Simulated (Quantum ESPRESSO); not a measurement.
**SmS under changes of volume**

One of the cells (25.412 Å³/atom); the others are scaled copies at fixed shape and fractional positions:

```xyz
2
Lattice="0.0000 2.9400 2.9400 2.9400 0.0000 2.9400 2.9400 2.9400 0.0000" Properties=species:S:1:pos:R:3 pbc="T T T"
Sm    2.9400    2.9400    2.9400
S     0.0000    0.0000    0.0000
```

* Program: Quantum ESPRESSO 7.5
* Functional: rev-vdW-DF2
* Potentials or basis: SSSP 1.3 efficiency PBE
* Cutoff: 748 eV
* Density cutoff: 5987 eV
* k mesh: 6 × 6 × 6
* Occupations: fermi-dirac, width 0.05 eV
* Spin: collinear spin, ferromagnetic start
* Starting moments: [5.0, 0.0] μB

| volume (Å³/atom) | energy over the lowest point (meV/atom) | pressure (GPa) | moment (μB per cell) |
| --- | --- | --- | --- |
| 23.887 | 0.00 | 0.3 | 5.91 |
| 24.396 | 1.35 | -1.0 | 5.91 |
| 24.904 | ? | ? | ? |
| 25.412 | 15.49 | -3.2 | 5.92 |
| 25.920 | 27.41 | -4.1 | 5.93 |
| 26.429 | 42.01 | -4.9 | 5.94 |
| 26.937 | 58.91 | -5.6 | 5.95 |

**Question.** What does the run at 24.904 Å³/atom give?

**Answer.** Energy over the lowest point 6.66 meV/atom; pressure -2.1 GPa; moment 5.92 μB per cell.

Worked out: A Birch-Murnaghan fit of order 3 (a polynomial in V^(-2/3)) to the other rows has its minimum at 23.98 Å³/atom with B0 = V·E''(V) = 66 GPa and B' = 5.3. It gives 6.67 meV/atom at 24.904 Å³/atom, against the run's 6.66, and -dE/dV = -2.3 GPa, against -2.1. A straight line through the other rows of the moment, of slope 0.0134 μB per Å³/atom, gives 5.92 μB, against the run's 5.92.

Energies are extrapolated to zero smearing.

Caveats: the potentials were made for another functional, which shifts forces and pressure; the magnetic or orbital state may not be the lowest; without U or exact exchange the f levels are misplaced, which can close gaps and shift moments and volumes.

Time and hardware: 7 timed runs behind this (rev-vdW-DF2 single point; inputs of 2 atoms) took 3.2 to 4.3 min of wall time each (median 3.5 min), on one thread of Intel Xeon at 2.6 GHz (Ice Lake). Launch command: `OMP_NUM_THREADS=1 pw.x -in pw.in > pw.out`. The hosts were shared with other jobs.
